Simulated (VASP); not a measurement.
Input of a VASP 6.6.1 run:

The input INCAR:

```
SYSTEM = CaH2O2
  PREC = Accurate
  ENCUT = 600
  EDIFF = 1E-7
  ISMEAR = 0
  SIGMA = 0.02
  LREAL = .False.
  LASPH = .True.
  NELM = 100
  ALGO = Normal
  ISIF = 3
  LWAVE = .False.
  LCHARG = .False.
  GGA = PE
  IVDW = 12
  IBRION = 2
  NSW = 100
  EDIFFG = -0.005
```

KPOINTS

```
regular mesh
0
Gamma
  9 9 6
  0 0 0
```

Contents of POSCAR:

```
CaH2O2
1.0
    3.5846271127      0.0000000000      0.0000000000
   -1.7923135563      3.1043781427      0.0000000000
    0.0000000000      0.0000000000      4.7982485058
Ca H O
1 2 2
Direct
    0.0000000000      0.0000000000      0.0000000000
    0.3333333333      0.6666666667      0.5589044957
    0.6666666667      0.3333333333      0.4410955043
    0.3333333333      0.6666666667      0.7611718019
    0.6666666667      0.3333333333      0.2388281981
```

Potentials or basis: VASP PAW PBE potentials, release 64 (Ca_sv, H, O).

Launch:

```sh
$ cat potpaw_PBE.64/Ca_sv/POTCAR potpaw_PBE.64/H/POTCAR potpaw_PBE.64/O/POTCAR > POTCAR
$ mpirun -np 1 vasp_std > vasp.out
```

Task: Predict the band gap on the k mesh.

Result: 4.32 eV, direct.

Task: What does it give for the dispersion energy per atom?

Result: -0.122 eV.

Task: Estimate the relaxed cell.

Result: a = 3.589 Å, b = 3.589 Å, c = 4.747 Å, α = 90.00°, β = 90.00°, γ = 120.00°.

Step by step:
| step | energy change (eV) | largest force (eV/Å) | pressure (GPa) | volume (Å³) |
| --- | --- | --- | --- | --- |
| 1 | 0.0000 | 0.1336 | 0.27 | 53.40 |
| 2 | 0.0039 | 0.4793 | -0.83 | 53.53 |
| 3 | -0.0003 | 0.0365 | 0.05 | 53.42 |
| 4 | -0.0004 | 0.0253 | -0.04 | 53.45 |
| 5 | -0.0006 | 0.0162 | -0.31 | 53.55 |
| 6 | -0.0008 | 0.0174 | -0.29 | 53.51 |
| 7 | -0.0011 | 0.0211 | -0.22 | 53.38 |
| 8 | -0.0015 | 0.0297 | -0.10 | 53.14 |
| 9 | -0.0013 | 0.0604 | 0.18 | 52.64 |
| 10 | -0.0016 | 0.0412 | 0.00 | 52.97 |
| 11 | -0.0005 | 0.2382 | -0.37 | 52.85 |
| 12 | -0.0016 | 0.0025 | -0.06 | 52.95 |

Caveat: an odd mesh through Γ misses points on the zone boundary, where band edges often lie. A hybrid or GW would open this gap; PBE tends to underestimate it.

Run time: the PBE+D3(BJ) cell relaxation behind this (5 atoms in its input) took 5.7 min (wall time) on one MPI rank of Intel Xeon 6975P-C (Granite Rapids). The host was shared, so the time is rough.
